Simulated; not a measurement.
Runs of the program on MgF2. It takes space group Amm2 (No. 38, orthorhombic). The conventional cell has a = 3.245 Å, b = 2.831 Å, c = 6.991 Å, α = 90.00°, β = 90.00°, γ = 90.00°. Mg (site symmetry mm2) has 7 F at 2.01 to 2.18 Å as nearest neighbours. F (site symmetry mm2) has 3 Mg at 2.01 to 2.05 Å as nearest neighbours. Around F (site symmetry mm2) lie 4 Mg at 2.18 Å and 2 F at 2.45 Å. The cell comes from a database or a generator and needn't be the stable form of this composition.

```tsv
screening (1/Å)	gap on the mesh (eV)	largest force (eV/Å)
0.4	7.40	0.05
0.2	7.98	0.05
0.3	(b)	0.05
0.1	(a)	0.05
0.15	8.15	0.05
0.6	6.97	0.04
```

Alike in all rows: task single point; level HSE06 form with a typed share of exact exchange; potentials or basis built-in PAW; no spin polarisation; cell as given; k mesh 4 × 5 × 5; cutoff (eV) 420; smearing fermi-dirac 0.05 eV; the mesh is coarse, so values aren't converged.

Question: Fill in the values left out.

Answer: (a) 8.33; (b) 7.67.

Caveats: all runs use coarse meshes; odd divisions of the mesh miss points on the zone boundary, where band edges often lie, so the gap on the mesh can be too wide; the PAW data sets come from PBE, with cores solved anew for the run's functional, which leaves a small shift of forces and pressure.

A k mesh can miss the band edges.

Not every run made on this cell is shown here.

Time and hardware: 6 timed runs behind this (inputs of 3 atoms) needed 12 to 13 s of wall time each (median 13 s), on 2 threads of Arm Neoverse V2. Launch command: `dft run input.yaml --threads 2 --pin off --max-ram 5632MiB --backend cpu --events-out ev --progress --plain --runs-dir out`. The hosts were shared with other jobs. The program was a development build.
